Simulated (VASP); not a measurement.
# ZrC: X-ray absorption at a core edge

ZrC, Fm-3m (no. 225), 54 atoms in the cell. PBE, X-ray absorption, supercell core hole; PAW potentials C_GW, Zr_sv_GW (PBE set).

Element with the hole: C; Shell: 1s; Electrons taken from the shell: 1; Excited electron: added to the valence; Approximation: final; Cell repeated: 3 × 3 × 3; k-point spacing (1/Å): 0.33.

## Input

INCAR:
```
SYSTEM = ZrC
GGA      = PE             ! functional
PREC     = Normal         ! precision mode
ENCUT    = 450            ! plane-wave cutoff, eV
EDIFF    = 1E-5           ! SCF threshold, eV
LREAL    = Auto         
LASPH    = .TRUE.         ! aspherical terms in the spheres
ALGO     = Normal         ! electronic algorithm
NELM     = 120            ! most SCF steps
LWAVE    = .FALSE.        ! write WAVECAR
LCHARG   = .FALSE.        ! write CHGCAR
ISMEAR   = 0              ! smearing method
SIGMA    = 0.1            ! smearing width, eV
ICORELEVEL= 2            
CLNT     = 1            
CLN      = 1            
CLL      = 0            
CLZ      = 1            
CH_LSPEC = .TRUE.       
CH_SIGMA = 0.3          
CH_NEDOS = 2000         
CH_AMPLIFICATION= 540.0        
NBANDS   = 570            ! bands
```

KPOINTS:
```
Automatic mesh
0
Gamma
  3 3 3
  0 0 0
```

POSCAR:
```
ZrC
1.0
    0.0000000000      7.0950000000      7.0950000000
    7.0950000000      0.0000000000      7.0950000000
    7.0950000000      7.0950000000      0.0000000000
C C Zr
1 26 27
Direct
    0.0000000000      0.0000000000      0.0000000000
    0.0000000000      0.0000000000      0.3333333333
    0.0000000000      0.0000000000      0.6666666667
    0.0000000000      0.3333333333      0.0000000000
    0.0000000000      0.3333333333      0.3333333333
    0.0000000000      0.3333333333      0.6666666667
    0.0000000000      0.6666666667      0.0000000000
    0.0000000000      0.6666666667      0.3333333333
    0.0000000000      0.6666666667      0.6666666667
    0.3333333333      0.0000000000      0.0000000000
    0.3333333333      0.0000000000      0.3333333333
    0.3333333333      0.0000000000      0.6666666667
    0.3333333333      0.3333333333      0.0000000000
    0.3333333333      0.3333333333      0.3333333333
    0.3333333333      0.3333333333      0.6666666667
    0.3333333333      0.6666666667      0.0000000000
    0.3333333333      0.6666666667      0.3333333333
    0.3333333333      0.6666666667      0.6666666667
    0.6666666667      0.0000000000      0.0000000000
    0.6666666667      0.0000000000      0.3333333333
    0.6666666667      0.0000000000      0.6666666667
    0.6666666667      0.3333333333      0.0000000000
    0.6666666667      0.3333333333      0.3333333333
    0.6666666667      0.3333333333      0.6666666667
    0.6666666667      0.6666666667      0.0000000000
    0.6666666667      0.6666666667      0.3333333333
    0.6666666667      0.6666666667      0.6666666667
    0.1666666667      0.1666666667      0.1666666667
    0.1666666667      0.1666666667      0.5000000000
    0.1666666667      0.1666666667      0.8333333333
    0.1666666667      0.5000000000      0.1666666667
    0.1666666667      0.5000000000      0.5000000000
    0.1666666667      0.5000000000      0.8333333333
    0.1666666667      0.8333333333      0.1666666667
    0.1666666667      0.8333333333      0.5000000000
    0.1666666667      0.8333333333      0.8333333333
    0.5000000000      0.1666666667      0.1666666667
    0.5000000000      0.1666666667      0.5000000000
    0.5000000000      0.1666666667      0.8333333333
    0.5000000000      0.5000000000      0.1666666667
    0.5000000000      0.5000000000      0.5000000000
    0.5000000000      0.5000000000      0.8333333333
    0.5000000000      0.8333333333      0.1666666667
    0.5000000000      0.8333333333      0.5000000000
    0.5000000000      0.8333333333      0.8333333333
    0.8333333333      0.1666666667      0.1666666667
    0.8333333333      0.1666666667      0.5000000000
    0.8333333333      0.1666666667      0.8333333333
    0.8333333333      0.5000000000      0.1666666667
    0.8333333333      0.5000000000      0.5000000000
    0.8333333333      0.5000000000      0.8333333333
    0.8333333333      0.8333333333      0.1666666667
    0.8333333333      0.8333333333      0.5000000000
    0.8333333333      0.8333333333      0.8333333333
```

Commands:
```
cat potpaw_PBE.64/C_GW/POTCAR potpaw_PBE.64/C_GW/POTCAR potpaw_PBE.64/Zr_sv_GW/POTCAR > POTCAR
mpirun -np 4 vasp_std > vasp.out
```

## Result

- Onset on the program's own scale (eV): 283.8
- Main peak above the onset (eV): 3.1

Peaks of the broadened spectrum:

| Above the onset (eV) | Height relative to the largest peak |
|---|---|
| 3.1 | 1.00 |
| 8.1 | 0.99 |
| 11.9 | 0.85 |
| 15.1 | 0.28 |
| 18.3 | 0.24 |

Spectrum, largest value 1:

| Energy from the onset (eV) | Intensity |
|---|---|
| -3 | 0.00 |
| -2 | 0.04 |
| -1 | 0.25 |
| 0 | 0.50 |
| 1 | 0.66 |
| 2 | 0.83 |
| 3 | 1.00 |
| 4 | 0.79 |
| 5 | 0.59 |
| 6 | 0.75 |
| 7 | 0.85 |
| 8 | 0.99 |
| 9 | 0.79 |
| 10 | 0.68 |
| 11 | 0.70 |
| 12 | 0.85 |
| 13 | 0.49 |
| 14 | 0.23 |
| 15 | 0.27 |
| 16 | 0.20 |
| 17 | 0.12 |
| 18 | 0.23 |
| 19 | 0.21 |
| 20 | 0.15 |

The onset is where the spectrum, broadened by 0.6 eV, first reaches half the height of its first peak; its absolute energy rests on the level of a frozen core, so only differences between like runs count.

Limits: Spectra are compared up to 20 eV above the onset. Runs with few bands end below that, which makes up most of their deviation; for a shorter range fewer bands do.

VASP 6.6.1 took 865 s on 4 cores (Intel Xeon 6975P-C (Granite Rapids)), a shared host.
